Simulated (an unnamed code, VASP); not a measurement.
# YN: VASP beside the unnamed code

```
CELL_PARAMETERS angstrom
0.00000 2.64799 2.64799
2.64799 0.00000 2.64799
2.64799 2.64799 0.00000
ATOMIC_POSITIONS crystal
Y 0.00000 0.00000 0.00000
N 0.75000 0.75000 0.75000
```

The cell comes from a database or a generator and needn't be the stable form of this composition.

Alike in both runs: task single point; functional r2SCAN; k mesh 10 × 10 × 10; occupations gaussian, width 0.05 eV; no spin polarisation.

|  | VASP | unnamed code |
| --- | --- | --- |
| version | VASP 6.6.1 | unnamed code |
| potentials or method | VASP PAW PBE potentials, release 64 (Y_sv, N) | scalar-relativistic, plane waves, PAW |
| plane-wave cutoff (eV) | 520 | 500 |
| valence electrons in the cell | 16 | 16 |

The unnamed code gave:

| Item | Value |
| --- | --- |
| gap on the k mesh at the Fermi level (eV) | 2.47 |
| least direct gap on the mesh (eV) | 2.58 |
| pressure (GPa) | -1.9 |

Problem. What did VASP give for the same quantities?

Solution. gap on the k mesh at the Fermi level (eV): 2.48; least direct gap on the mesh (eV): 2.58; pressure (GPa): -2.0.

Caveats: the PAW data sets were made with another functional, which shifts forces and pressure a little (VASP). A k mesh can miss the band edges. r2SCAN opens gaps a little over a GGA but as a rule still falls short of measured ones.

Cost of the runs:

- unnamed code: 2.1 s of wall time on 1 thread (processor not recorded), started by `dft run input.yaml --threads 1 --pin off --max-ram 1228MiB --backend cpu --events-out ev --progress --plain --runs-dir out`.

Each time is that of a single run on a host shared with other jobs, which can slow it. A run may also have computed things that aren't shown. The unnamed code was a development build.
